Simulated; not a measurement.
# TaAlO4: further runs on a relaxed guess, part 3 of 3

This session takes a relaxed cell of TaAlO4 and sets out to compute bands, density of states and charges, tighten the relaxation and compute its phonons.

DFT PBE, scalar-relativistic, plane waves, PAW. Earlier steps stand in the parts before.

**4. Phonon dispersion**

Input file input.yaml:

```yaml
crystal:
  lattice:
    - [6.1285422789, -1.904667896, 6.6273e-05]
    - [6.1285422789, 1.904667896, 6.6273e-05]
    - [-1.9784380701, 0.0, 6.204101986]
  atoms:
    - { symbol: Ta, position: [0.1055034054, 0.1055034054, 0.2332723041] }
    - { symbol: Ta, position: [0.8944965946, 0.8944965946, 0.7667276959] }
    - { symbol: Al, position: [0.2006741262, 0.2006741262, 0.8201819025] }
    - { symbol: Al, position: [0.7993258738, 0.7993258738, 0.1798180975] }
    - { symbol: O, position: [0.1408446868, 0.1408446868, 0.5251970065] }
    - { symbol: O, position: [0.8591553132, 0.8591553132, 0.4748029935] }
    - { symbol: O, position: [0.2618682259, 0.2618682259, 0.1419686051] }
    - { symbol: O, position: [0.7381317741, 0.7381317741, 0.8580313949] }
    - { symbol: O, position: [0.05710041, 0.05710041, 0.8637385653] }
    - { symbol: O, position: [0.94289959, 0.94289959, 0.1362614347] }
    - { symbol: O, position: [0.6415176253, 0.6415176253, 0.2037050524] }
    - { symbol: O, position: [0.3584823747, 0.3584823747, 0.7962949476] }
basis:
  ecutwfc: 420
kpoints:
  mp_grid: { grid: [6, 6, 4] }
hamiltonian:
  xc: pbe
scf:
  occupations: { method: fixed }
output:
  eigenvalues: true
phonons:
  method: dfpt
  dielectric: true
  rigid_motions: translations
  qmesh: [2, 2, 1]
  temperatures: { t_max: 1000, t_step: 100 }
  qpath:
    path:
      - [[0.0, 0.0, 0.0], [-0.27660243, 0.27660243, 0.0]]
      - [[-0.72339757, -0.27660243, 0.0], [-0.5, -0.5, 0.0], [0.0, 0.0, 0.0], [-0.5, -0.5, 0.5], [-0.73860998, -0.26139002, 0.5]]
      - [[-0.26139002, 0.26139002, 0.5], [0.0, 0.0, 0.5], [0.0, 0.0, 0.0]]
      - [[-0.5, 0.0, 0.5], [0.0, 0.0, 0.0], [-0.5, 0.0, 0.0]]
    npoints: 8
```

The run is started by

```
$ dft run input.yaml --threads 1 --pin off --max-ram 2560MiB --backend cpu --events-out ev --progress --plain --runs-dir out
```

The log of the run:

```text
Warning: phonons: the dynamical matrix that this run interpolates holds no multipole term above the dipole-dipole one, and a site of this crystal is no centre of inversion, so its interpolated transverse optical and acoustic branches and sound speeds can stay off near Gamma, and the density of states and the thermodynamics with them. What a run solves at a wave vector of phonons.qpoints, Gamma apart, where the deck admits one, is free of this, and under fd what a larger phonons.supercell samples
Warning: RAYON_NUM_THREADS=1 ignored (pool sized by the plan → 1); use --threads N
Engine: dft, x86_64-unknown-linux-gnu
Pseudopotentials: kind: paw
Pseudopotential: Ta, paw, valence charge 13, recommended cutoff 420 eV (normal), Ta.paw
Pseudopotential: Al, paw, valence charge 3, recommended cutoff 420 eV (normal), Al.paw
Pseudopotential: O, paw, valence charge 6, recommended cutoff 420 eV (normal), O.paw
Functional definition: PBE
  parameter kappa = 0.804
  parameter beta = 0.06672455060314922
  exchange = pbe_x(kappa = kappa, mu = beta*pi^2/3)
  correlation = pbe_c(beta = beta)
Crystal: 12 atoms, lattice volume = 144.839 Å³
Basis set: ecut = 420 eV, 2831 PW (Γ), exchange–correlation on 90×90×90 points (8 copies of the dense FFT grid, shifted against one another)
Bands: 52, of which v1, the nominal top of the filled ones, is band 40 counted from 1 (39 counted from 0)
Symmetry: 4 space group operations
k-points: 76 of 144 (irreducible under 1 space group operation, time reversal used)
Non-local potential: Ta, projectors of the file, l = 0: 3, l = 1: 2, l = 2: 2, l = 3: 1
Non-local potential: Al, projectors of the file, l = 0: 2, l = 1: 2, l = 2: 1
Non-local potential: O, projectors of the file, l = 0: 2, l = 1: 2, l = 2: 1
PAW form: soft (Blöchl's): semilocal exchange-correlation on the pseudo side does not see the compensation charge
PAW one-centre angular grid: Ta, 590 points (default); XC on 64 Gauss nodes
PAW one-centre angular grid: Al, 110 points (default); XC on 64 Gauss nodes
PAW one-centre angular grid: O, 110 points (default); XC on 64 Gauss nodes
Initial density: superposition of atomic densities (neutral atoms: chi_scale 0, normalization atom), corrected by the library's trained network
Initial wavefunctions: pseudopotential atomic-orbital guess
Functional: x = pbe(κ = 0.804, μ = 0.2195149727645171), c = pbe(β = 0.06672455060314922)
SCF iter   1: F=—  HF=-25494.371065 eV  |F-HF|=—  |Δ(HF+E_count)|=         —  Δρ=2.33e-3  dr2=2.82e-3  ethr=1.77e-3  ⟨swp⟩=5.1  Hψ=14298  notcnv=0  defer=739
preconditioner: auto → Resta (q_TF=auto, 2.471 Å⁻¹)  ε∞=4.6  [insulator: Δε(μ)=4.174 eV  Ē_g=13.000 eV  n_scr=38 (ndim 8)  ℏωp=24.7 eV  f_vac=0.102  ε∞_Penn≈4.6]
SCF iter   2: F=—  HF=-25494.374080 eV  |F-HF|=—  |Δ(HF+E_count)|=   3.01e-3  Δρ=1.22e-3  dr2=7.28e-4  ethr=3.53e-6  ⟨swp⟩=2.9  Hψ=7943  notcnv=0  defer=760
SCF iter   3: F=—  HF=-25494.375289 eV  |F-HF|=—  |Δ(HF+E_count)|=   1.21e-3  Δρ=5.40e-4  dr2=2.65e-4  ethr=9.10e-7  ⟨swp⟩=2.0  Hψ=5637  notcnv=0  defer=760
SCF iter   4: F=—  HF=-25494.375466 eV  |F-HF|=—  |Δ(HF+E_count)|=   1.77e-4  Δρ=1.05e-4  dr2=1.69e-5  ethr=3.31e-7  ⟨swp⟩=2.0  Hψ=5421  notcnv=0  defer=589
SCF iter   5: F=—  HF=-25494.375482 eV  |F-HF|=—  |Δ(HF+E_count)|=   1.66e-5  Δρ=6.47e-5  dr2=6.03e-6  ethr=2.11e-8  ⟨swp⟩=2.0  Hψ=5908  notcnv=0  defer=452
SCF iter   6: F=—  HF=-25494.375260 eV  |F-HF|=—  |Δ(HF+E_count)|=   2.23e-4  Δρ=2.02e-5  dr2=8.28e-7  ethr=7.53e-9  ⟨swp⟩=2.0  Hψ=5504  notcnv=0  defer=448
SCF iter   7: F=—  HF=-25494.375261 eV  |F-HF|=—  |Δ(HF+E_count)|=   1.38e-6  Δρ=1.00e-5  dr2=1.48e-7  ethr=1.04e-9  ⟨swp⟩=2.0  Hψ=5492  notcnv=0  defer=456
SCF iter   8: F=—  HF=-25494.375261 eV  |F-HF|=—  |Δ(HF+E_count)|=   1.07e-7  Δρ=6.73e-6  dr2=6.52e-8  ethr=1.85e-10  ⟨swp⟩=2.0  Hψ=5917  notcnv=0  defer=456
SCF iter   9: F=—  HF=-25494.375261 eV  |F-HF|=—  |Δ(HF+E_count)|=   2.87e-9  Δρ=1.36e-6  dr2=3.62e-9  ethr=8.15e-11  ⟨swp⟩=2.0  Hψ=5569  notcnv=0  defer=456
SCF iter  10: F=—  HF=-25494.375261 eV  |F-HF|=—  |Δ(HF+E_count)|=   1.83e-9  Δρ=1.11e-6  dr2=1.47e-9  ethr=4.52e-12  ⟨swp⟩=2.0  Hψ=5919  notcnv=0  defer=456
SCF iter  11: F=-25494.375261 eV  HF=-25494.375261 eV  |F-HF|=5.82e-11  |Δ(HF+E_count)|=  2.11e-10  Δρ=2.16e-7  dr2=7.24e-11  ethr=1.00e-12  ⟨swp⟩=15.2  Hψ=28688  notcnv=0
SCF 1 converged in 11 iterations: F = -25494.375261 eV  dr2 = 7.24e-11
NSCF: frozen V_eff on 3 k-points
DFPT response loops at Γ: preconditioner auto → Resta (q_TF=auto, 2.471 Å⁻¹)  ε∞=3.8 (no band partly filled); β = 1.00, the filter's whole step (`scf.mixing.beta` (0.50) is not read by the response loops at its default; to damp them type it under 1.00, their step now; it binds the ground state too); Broyden in place of MSR1
the run's response loops start from zero, take more passes and end by a threshold: the memory limit or budget leaves too little room for the subspace of the ground state's own states beside the solves, or none could be made (phonons.method)
── the response to a field inside a basis, on 6×6×4 k-points: an SCF that follows is theirs, and a resumed run solves both again ──
Bands: 41, of which v1, the nominal top of the filled ones, is band 40 counted from 1 (39 counted from 0)
k-points: 42 of 144
Initial density: handed on by an earlier stage of this run
Initial wavefunctions: pseudopotential atomic-orbital guess (no wavefunctions were taken with the density)
Eigensolver: Dense (42 Hₖ)
SCF iter   1: F=—  HF=-25494.174138 eV  |F-HF|=—  |Δ(HF+E_count)|=         —  Δρ=5.15e-4  dr2=9.99e-5  ethr=1.00e-1
preconditioner: auto → Resta (q_TF=auto, 2.471 Å⁻¹)  ε∞=6.5  [insulator: Δε(μ)=4.197 eV  Ē_g=10.546 eV  n_scr=38 (ndim 8)  ℏωp=24.7 eV  f_vac=0.102  ε∞_Penn≈6.5]
SCF iter   2: F=—  HF=-25494.174198 eV  |F-HF|=—  |Δ(HF+E_count)|=   5.94e-5  Δρ=2.62e-4  dr2=3.43e-5  ethr=1.25e-7
SCF iter   3: F=—  HF=-25494.174226 eV  |F-HF|=—  |Δ(HF+E_count)|=   2.84e-5  Δρ=1.03e-4  dr2=8.47e-6  ethr=4.28e-8
SCF iter   4: F=—  HF=-25494.174226 eV  |F-HF|=—  |Δ(HF+E_count)|=   1.74e-7  Δρ=1.89e-5  dr2=5.25e-7  ethr=1.06e-8
SCF iter   5: F=—  HF=-25494.174226 eV  |F-HF|=—  |Δ(HF+E_count)|=   2.09e-7  Δρ=1.25e-5  dr2=2.57e-7  ethr=6.57e-10
SCF iter   6: F=-25494.174226 eV  HF=-25494.174226 eV  |F-HF|=9.96e-9  |Δ(HF+E_count)|=   1.24e-8  Δρ=2.73e-6  dr2=1.92e-8  ethr=3.21e-10
SCF 1 converged in 6 iterations: F = -25494.174226 eV  dr2 = 1.92e-8
DFPT response loops at Γ: mixed as the last ones told, above
NSCF: frozen V_eff on 47 k-points
NSCF: frozen V_eff on 152 k-points
DFPT response loops at q = (0, -0.5, 0) (fractional): mixed as the last ones told, above
```

It took 46 min on 1 thread of Intel Xeon 6975P-C (Granite Rapids), shared host.

The run hit its time limit, so its numbers aren't used.

**5. Phonons at the zone centre**

Edit input.yaml of step 4 so:

```diff
@@ -32,10 +32 @@
   rigid_motions: translations
-  qmesh: [2, 2, 1]
-  temperatures: { t_max: 1000, t_step: 100 }
-  qpath:
-    path:
-      - [[0.0, 0.0, 0.0], [-0.27660243, 0.27660243, 0.0]]
-      - [[-0.72339757, -0.27660243, 0.0], [-0.5, -0.5, 0.0], [0.0, 0.0, 0.0], [-0.5, -0.5, 0.5], [-0.73860998, -0.26139002, 0.5]]
-      - [[-0.26139002, 0.26139002, 0.5], [0.0, 0.0, 0.5], [0.0, 0.0, 0.0]]
-      - [[-0.5, 0.0, 0.5], [0.0, 0.0, 0.0], [-0.5, 0.0, 0.0]]
-    npoints: 8
```

The run is started by

```
$ dft run input.yaml --threads 1 --pin off --max-ram 2560MiB --backend cpu --events-out ev --progress --plain --runs-dir out
```

The log of the run:

```text
Warning: RAYON_NUM_THREADS=1 ignored (pool sized by the plan → 1); use --threads N
[... 10 set-up lines as earlier in the session ...]
Crystal: 12 atoms, lattice volume = 144.839 Å³
Basis set: ecut = 420 eV, 2831 PW (Γ), exchange–correlation on 90×90×90 points (8 copies of the dense FFT grid, shifted against one another)
Bands: 52, of which v1, the nominal top of the filled ones, is band 40 counted from 1 (39 counted from 0)
[... 1 set-up line as earlier in the session ...]
k-points: 76 of 144 (irreducible under 1 space group operation, time reversal used)
[... 10 set-up lines as earlier in the session ...]
SCF iter   1: F=—  HF=-25494.371065 eV  |F-HF|=—  |Δ(HF+E_count)|=         —  Δρ=2.33e-3  dr2=2.82e-3  ethr=1.77e-3  ⟨swp⟩=5.1  Hψ=14298  notcnv=0  defer=739
preconditioner: auto → Resta (q_TF=auto, 2.471 Å⁻¹)  ε∞=4.6  [insulator: Δε(μ)=4.174 eV  Ē_g=13.000 eV  n_scr=38 (ndim 8)  ℏωp=24.7 eV  f_vac=0.102  ε∞_Penn≈4.6]
SCF iter   2: F=—  HF=-25494.374080 eV  |F-HF|=—  |Δ(HF+E_count)|=   3.01e-3  Δρ=1.22e-3  dr2=7.28e-4  ethr=3.53e-6  ⟨swp⟩=2.9  Hψ=7943  notcnv=0  defer=760
SCF iter   3: F=—  HF=-25494.375289 eV  |F-HF|=—  |Δ(HF+E_count)|=   1.21e-3  Δρ=5.40e-4  dr2=2.65e-4  ethr=9.10e-7  ⟨swp⟩=2.0  Hψ=5637  notcnv=0  defer=760
SCF iter   4: F=—  HF=-25494.375466 eV  |F-HF|=—  |Δ(HF+E_count)|=   1.77e-4  Δρ=1.05e-4  dr2=1.69e-5  ethr=3.31e-7  ⟨swp⟩=2.0  Hψ=5421  notcnv=0  defer=589
SCF iter   5: F=—  HF=-25494.375482 eV  |F-HF|=—  |Δ(HF+E_count)|=   1.66e-5  Δρ=6.47e-5  dr2=6.03e-6  ethr=2.11e-8  ⟨swp⟩=2.0  Hψ=5908  notcnv=0  defer=452
SCF iter   6: F=—  HF=-25494.375260 eV  |F-HF|=—  |Δ(HF+E_count)|=   2.23e-4  Δρ=2.02e-5  dr2=8.28e-7  ethr=7.53e-9  ⟨swp⟩=2.0  Hψ=5504  notcnv=0  defer=448
SCF iter   7: F=—  HF=-25494.375261 eV  |F-HF|=—  |Δ(HF+E_count)|=   1.38e-6  Δρ=1.00e-5  dr2=1.48e-7  ethr=1.04e-9  ⟨swp⟩=2.0  Hψ=5492  notcnv=0  defer=456
SCF iter   8: F=—  HF=-25494.375261 eV  |F-HF|=—  |Δ(HF+E_count)|=   1.07e-7  Δρ=6.73e-6  dr2=6.52e-8  ethr=1.85e-10  ⟨swp⟩=2.0  Hψ=5917  notcnv=0  defer=456
SCF iter   9: F=—  HF=-25494.375261 eV  |F-HF|=—  |Δ(HF+E_count)|=   2.87e-9  Δρ=1.36e-6  dr2=3.62e-9  ethr=8.15e-11  ⟨swp⟩=2.0  Hψ=5569  notcnv=0  defer=456
SCF iter  10: F=—  HF=-25494.375261 eV  |F-HF|=—  |Δ(HF+E_count)|=   1.83e-9  Δρ=1.11e-6  dr2=1.47e-9  ethr=4.52e-12  ⟨swp⟩=2.0  Hψ=5919  notcnv=0  defer=456
SCF iter  11: F=-25494.375261 eV  HF=-25494.375261 eV  |F-HF|=5.82e-11  |Δ(HF+E_count)|=  2.11e-10  Δρ=2.16e-7  dr2=7.24e-11  ethr=1.00e-12  ⟨swp⟩=15.2  Hψ=28688  notcnv=0
SCF 1 converged in 11 iterations: F = -25494.375261 eV  dr2 = 7.24e-11
NSCF: frozen V_eff on 3 k-points
DFPT response loops at Γ: preconditioner auto → Resta (q_TF=auto, 2.471 Å⁻¹)  ε∞=3.8 (no band partly filled); β = 1.00, the filter's whole step (`scf.mixing.beta` (0.50) is not read by the response loops at its default; to damp them type it under 1.00, their step now; it binds the ground state too); Broyden in place of MSR1
the run's response loops start from zero, take more passes and end by a threshold: the memory limit or budget leaves too little room for the subspace of the ground state's own states beside the solves, or none could be made (phonons.method)
```

Wall time 15 min (1 thread of Intel Xeon 6975P-C (Granite Rapids), shared host).

Time ran out before the run ended; nothing from it is used below.

**6. What came out**

What follows sums up all 3 parts.

| quantity | value |
| --- | --- |
| gap | 4.15 eV, indirect on the path |

The gap is 4.15 eV, with the valence top between M2 and D and the conduction bottom at A on the path. Of the projected weight, the top eV of the valence band is O 2p (96 %), and the lowest eV of the conduction band Ta 5d (77 %). Spin-orbit coupling is left out, which matters for the bands of Ta.
